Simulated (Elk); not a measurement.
# PbO (Litharge) (P4/nmm) in Elk: reference runs, part 2 of 2

Elk 11.2.3 (patched build). Earlier steps stand in the parts before.

**3. Single point, PBEsol (atoms moved at random, drawn with an rms of 0.05 Å)**

The input, elk.in:

```
tasks
  0

xctype
  22

rgkmax
  8.0

gmaxvr
  14.0

lmaxapw
  10

lmaxo
  10

nrmtscf
  1.5

nempty
  8

epspot
  1e-06

epsengy
  1e-05

maxscl
  120

stype
  3

swidth
  0.001837466

tforce
  .true.

sppath
  './'

avec
  7.54000723726 0.00000000000 0.00000000000
  0.00000000000 7.54000723726 0.00000000000
  0.00000000000 0.00000000000 9.46752788438

atoms
  2
  'Pb.in'
  2
  0.5025100000 0.0002860000 0.7640710000   0.000 0.000 0.000
  -0.0105290000 0.5078170000 0.2474320000   0.000 0.000 0.000
  'O.in'
  2
  0.4947560000 0.5065610000 -0.0022200000   0.000 0.000 0.000
  -0.0062690000 0.0124200000 0.0082440000   0.000 0.000 0.000

ngridk
  7 7 6
```

The input, Pb.in:

```
 'Pb'                                       : spsymb
 'lead'                                     : spname
  -82.0000                                  : spzn
   377702.4943                              : spmass
  0.220863E-06    2.4600    53.2955    700    : rminsp, rmt, rmaxsp, nrmt
  24                                        : nstsp
   1   0   1   2.00000  T                   : nsp, lsp, ksp, occsp, spcore
   2   0   1   2.00000  T
   2   1   1   2.00000  T
   2   1   2   4.00000  T
   3   0   1   2.00000  T
   3   1   1   2.00000  T
   3   1   2   4.00000  T
   3   2   2   4.00000  T
   3   2   3   6.00000  T
   4   0   1   2.00000  T
   4   1   1   2.00000  T
   4   1   2   4.00000  T
   4   2   2   4.00000  T
   4   2   3   6.00000  T
   4   3   3   6.00000  T
   4   3   4   8.00000  T
   5   0   1   2.00000  T
   5   1   1   2.00000  T
   5   1   2   4.00000  T
   5   2   2   4.00000  F
   5   2   3   6.00000  F
   6   0   1   2.00000  F
   6   1   1   1.00000  F
   6   1   2   1.00000  F
   1                                        : apword
    0.1500   0  F                           : apwe0, apwdm, apwve
   0                                        : nlx
   5                                        : nlorb
   0   2                                    : lorbl, lorbord
    0.1500   0  F                           : lorbe0, lorbdm, lorbve
    0.1500   1  F
   1   2                                    : lorbl, lorbord
    0.1500   0  F                           : lorbe0, lorbdm, lorbve
    0.1500   1  F
   2   2                                    : lorbl, lorbord
    0.1500   0  F                           : lorbe0, lorbdm, lorbve
    0.1500   1  F
   2   2                                    : lorbl, lorbord
    0.1500   0  F                           : lorbe0, lorbdm, lorbve
   -0.7322   0  T
   0   2                                    : lorbl, lorbord
    0.1500   0  F                           : lorbe0, lorbdm, lorbve
   -0.4439   0  T
```

The input, O.in:

```
 'O'                                        : spsymb
 'oxygen'                                   : spname
  -8.00000                                  : spzn
   29165.12205                              : spmass
  0.707107E-06    1.5800    30.4661    300    : rminsp, rmt, rmaxsp, nrmt
   4                                        : nstsp
   1   0   1   2.00000  T                   : nsp, lsp, ksp, occsp, spcore
   2   0   1   2.00000  F
   2   1   1   2.00000  F
   2   1   2   2.00000  F
   1                                        : apword
    0.1500   0  F                           : apwe0, apwdm, apwve
   0                                        : nlx
   3                                        : nlorb
   0   2                                    : lorbl, lorbord
    0.1500   0  F                           : lorbe0, lorbdm, lorbve
    0.1500   1  F
   1   2                                    : lorbl, lorbord
    0.1500   0  F                           : lorbe0, lorbdm, lorbve
    0.1500   1  F
   0   2                                    : lorbl, lorbord
    0.1500   0  F                           : lorbe0, lorbdm, lorbve
   -0.8727   0  T
```

Potentials or basis: APW+lo.

Run with:

```bash
> OMP_NUM_THREADS=4 elk
```

INFO.OUT:

```text
┌─────────────────────────┐
│ Elk code version 11.2.3 │
└─────────────────────────┘

All units are atomic (Hartree, Bohr, etc.)

┌─────────────────────────────────────────────────┐
│ Ground-state run starting from atomic densities │
└─────────────────────────────────────────────────┘

Lattice vectors :
   7.540007237       0.000000000       0.000000000
   0.000000000       7.540007237       0.000000000
   0.000000000       0.000000000       9.467527884

Reciprocal lattice vectors :
  0.8333129014       0.000000000       0.000000000
   0.000000000      0.8333129014       0.000000000
   0.000000000       0.000000000      0.6636563825

Unit cell volume      :    538.2451415
Brillouin zone volume :   0.4608498885

Muffin-tin inner radius fraction :   0.1000000000E-01

Nuclei treated as point charges

Species : 1 (Pb)
 parameters loaded from : Pb.in
 name : lead
 nuclear charge    :   -82.00000000
 electronic charge :    82.00000000
 atomic mass :    377702.4943
 muffin-tin radius :    2.460000000
 number of radial points in muffin-tin :   1049
 inner part over the whole radius :   0.9871967836E-02
 number on inner part of muffin-tin    :    758
 approximate nuclear radius :   0.1047603524E-03
 number of mesh points to nuclear radius :    415
 atomic positions (lattice), magnetic fields (Cartesian) :
  1 :   0.00000000  0.00000000  0.00000000    0.00000000  0.00000000  0.00000000
  2 :   0.48696100  0.50753100  0.48336100    0.00000000  0.00000000  0.00000000

Species : 2 (O)
 parameters loaded from : O.in
 name : oxygen
 nuclear charge    :   -8.000000000
 electronic charge :    8.000000000
 atomic mass :    29165.12205
 muffin-tin radius :    1.580000000
 number of radial points in muffin-tin :    449
 inner part over the whole radius :   0.9772054634E-02
 number on inner part of muffin-tin    :    311
 approximate nuclear radius :   0.5115538663E-04
 number of mesh points to nuclear radius :    141
 atomic positions (lattice), magnetic fields (Cartesian) :
  1 :   0.99224600  0.50627500  0.23370900    0.00000000  0.00000000  0.00000000
  2 :   0.49122100  0.01213400  0.24417300    0.00000000  0.00000000  0.00000000

Total number of atoms per unit cell :    4
Total muffin-tin volume :    157.7602943
 ratio of muffin-tin to unit cell volume :   0.2931011953

Spin treatment :
 spin-unpolarised

Number of Bravais lattice symmetries :   16
Number of crystal symmetries         :    1
Crystal has no inversion symmetry
Complex Hermitian eigensolver will be used

k-point grid :      7     7     6
k-point offset :    0.000000000       0.000000000       0.000000000
k-point set is reduced with full crystal symmetry group
Total number of k-points :      294

Muffin-tin radius times maximum |G+k| :    8.000000000
 using average radius
Maximum |G+k| for APW functions       :    3.960396040
Maximum (1/2)|G+k|²                   :    7.842368395
Maximum |G| for potential and density :    14.00000000
Constant for pseudocharge density :    9
 order of it for each species :   16  16
 order of it for pair densities of each species (exact exchange by exxq0 0: 20) :   16   7
Radial integration step length :    1

G-vector grid sizes :     35    35    45
Number of G-vectors :    24943

Maximum angular momentum used for
 APW functions            :   10
 outer part of muffin-tin :   10
 inner part of muffin-tin :    2

[... 52 lines left out ...]
 total energy                :     -41997.095402786
[... 10 lines left out ...]
 core                        :    140.0000000
 valence                     :    40.00000000
 interstitial                :    6.156899746
 muffin-tins (core leakage)
  species : 1 (Pb)
   atom 1                    :    79.26604348     (  0.6148473241E-02)
   atom 2                    :    79.25087682     (  0.6141298976E-02)
  species : 2 (O)
   atom 1                    :    7.663324080     ( -0.7822239239E-06)
   atom 2                    :    7.662855875     ( -0.7822253227E-06)
 total in muffin-tins        :    173.8431003
 total calculated charge     :    179.9877065
 total charge                :    180.0000000
 error                       :   0.1229346605E-01

┌─────────────────┐
│ Loop number : 2 │
└─────────────────┘

Energies :
 Fermi                       :     0.52497897982479E-01
 sum of occupied eigenvalues :     -25973.418163827
 electron kinetic            :      48871.538482941
 core electron kinetic       :      48578.181681481
 Coulomb                     :     -90082.200335135
 Coulomb potential           :     -73800.276078527
 nuclear-nuclear             :     -3127.4354711023
 electron-nuclear            :     -100154.25257555
 Madelung                    :     -53182.062295872
 xc potential                :     -1044.6805682409
 exchange                    :     -774.56232510157
 correlation                 :     -11.949284863661
 electron entropic           :    -0.37609076227590E-11
 total energy                :     -41997.173462160
[... 10 lines left out ...]
 core                        :    140.0000000
 valence                     :    40.00000000
 interstitial                :    6.183162521
 muffin-tins (core leakage)
  species : 1 (Pb)
   atom 1                    :    79.27163253     (  0.6142564435E-02)
   atom 2                    :    79.25655306     (  0.6135312922E-02)
  species : 2 (O)
   atom 1                    :    7.644560122     ( -0.7819845949E-06)
   atom 2                    :    7.644091771     ( -0.7819853978E-06)
 total in muffin-tins        :    173.8168375
 total calculated charge     :    179.9877185
 total charge                :    180.0000000
 error                       :   0.1228152434E-01

RMS change in Kohn-Sham potential (target) :   0.7142178124     (  0.1000000000E-05)
Absolute change in total energy (target)   :   0.7805937361E-01 (  0.1000000000E-04)

[... 17 loops left out; their totals and residuals stand in TOTENERGY.OUT and RMSDVS.OUT ...]

┌──────────────────┐
│ Loop number : 20 │
└──────────────────┘

Energies :
 Fermi                       :     0.21288679363670
 sum of occupied eigenvalues :     -25956.177145212
 electron kinetic            :      48871.889184679
 core electron kinetic       :      48578.375187776
 Coulomb                     :     -90082.106834146
 Coulomb potential           :     -73792.929839065
 nuclear-nuclear             :     -3127.4354711023
 electron-nuclear            :     -100161.06854498
 Madelung                    :     -53185.641914613
 xc potential                :     -1035.1364908262
 exchange                    :     -773.97871629795
 correlation                 :     -11.956625738876
 electron entropic           :    -0.36986175479437E-08
 total energy                :     -41996.152991507
[... 10 lines left out ...]
 core                        :    140.0000000
 valence                     :    40.00000000
 interstitial                :    6.973233838
 muffin-tins (core leakage)
  species : 1 (Pb)
   atom 1                    :    79.50250569     (  0.5879938295E-02)
   atom 2                    :    79.49294147     (  0.5872491582E-02)
  species : 2 (O)
   atom 1                    :    7.015740719     ( -0.7789798127E-06)
   atom 2                    :    7.015578289     ( -0.7789838219E-06)
 total in muffin-tins        :    173.0267662
 total calculated charge     :    179.9882449
 total charge                :    180.0000000
 error                       :   0.1175510416E-01

RMS change in Kohn-Sham potential (target) :   0.8497795071E-08 (  0.1000000000E-05)
Absolute change in total energy (target)   :   0.3571600246E-05 (  0.1000000000E-04)

Convergence targets achieved

┌──────────────────┐
│ Loop number : 21 │
└──────────────────┘

Energies :
 Fermi                       :     0.21288679549810
 sum of occupied eigenvalues :     -25956.177144933
 electron kinetic            :      48871.889184765
 core electron kinetic       :      48578.375187924
 Coulomb                     :     -90082.106834270
 Coulomb potential           :     -73792.929839113
 nuclear-nuclear             :     -3127.4354711023
 electron-nuclear            :     -100161.06854517
 Madelung                    :     -53185.641914713
 xc potential                :     -1035.1364905848
 exchange                    :     -773.97871629541
 correlation                 :     -11.956625738826
 electron entropic           :    -0.36986177573003E-08
 total energy                :     -41996.152991543
[... 10 lines left out ...]
 core                        :    140.0000000
 valence                     :    40.00000000
 interstitial                :    6.973233843
 muffin-tins (core leakage)
  species : 1 (Pb)
   atom 1                    :    79.50250569     (  0.5879938300E-02)
   atom 2                    :    79.49294147     (  0.5872491589E-02)
  species : 2 (O)
   atom 1                    :    7.015740735     ( -0.7789799654E-06)
   atom 2                    :    7.015578266     ( -0.7789831780E-06)
 total in muffin-tins        :    173.0267662
 total calculated charge     :    179.9882449
 total charge                :    180.0000000
 error                       :   0.1175510418E-01

┌──────────────────────────────┐
│ Self-consistent loop stopped │
└──────────────────────────────┘

Warning : core states of species 1 leak from the muffin-tin :   0.5879938300E-02

Warning : forces by one radial function for each l from d on (see nxlo)

Wrote STATE.OUT

Warning : forces can be off the total's slope at a low rgkmax or by a GGA

Forces :
 species :    1 (Pb)
  atom :    1
   Hellmann-Feynman          :     0.01439963    0.14245579   -1.35005048
   IBS                       :    -0.01759950   -0.13946227    1.35454585
   total force               :    -0.00319987    0.00299352    0.00449537
   total magnitude           :     0.00627763
  atom :    2
   Hellmann-Feynman          :    -0.01677771   -0.23376154    1.25546466
   IBS                       :     0.01899751    0.23400412   -1.26427543
   total force               :     0.00221981    0.00024258   -0.00881077
   total magnitude           :     0.00908933
 species :    2 (O)
  atom :    1
   Hellmann-Feynman          :    -0.01556614   -0.01942806    0.00718722
   IBS                       :     0.01465122    0.01919444   -0.00175035
   total force               :    -0.00091492   -0.00023362    0.00543687
   total magnitude           :     0.00551826
  atom :    2
   Hellmann-Feynman          :     0.02234546   -0.00254761   -0.00422171
   IBS                       :    -0.02045048   -0.00045487    0.00310024
   total force               :     0.00189499   -0.00300248   -0.00112148
   total magnitude           :     0.00372338
```

What came out:

```
Free energy            : -1142773.5399 eV
Largest force          : 0.467 eV/Å
Band gap on the k mesh : 1.32 eV, indirect (least direct gap 2.27 eV)
```

Forces in eV/Å, atoms in the order of the input:
```
Pb  -0.165  0.154  0.231
Pb   0.114  0.012 -0.453
O   -0.047 -0.012  0.280
O    0.097 -0.154 -0.058
```

Caveat: spin-orbit coupling is left out, which as a rule narrows the gap of such compounds by several tenths of an eV; an odd mesh through Γ misses points on the zone boundary, where band edges often lie; forces at this basis size can be off by some per cent; some core charge leaks from the spheres.
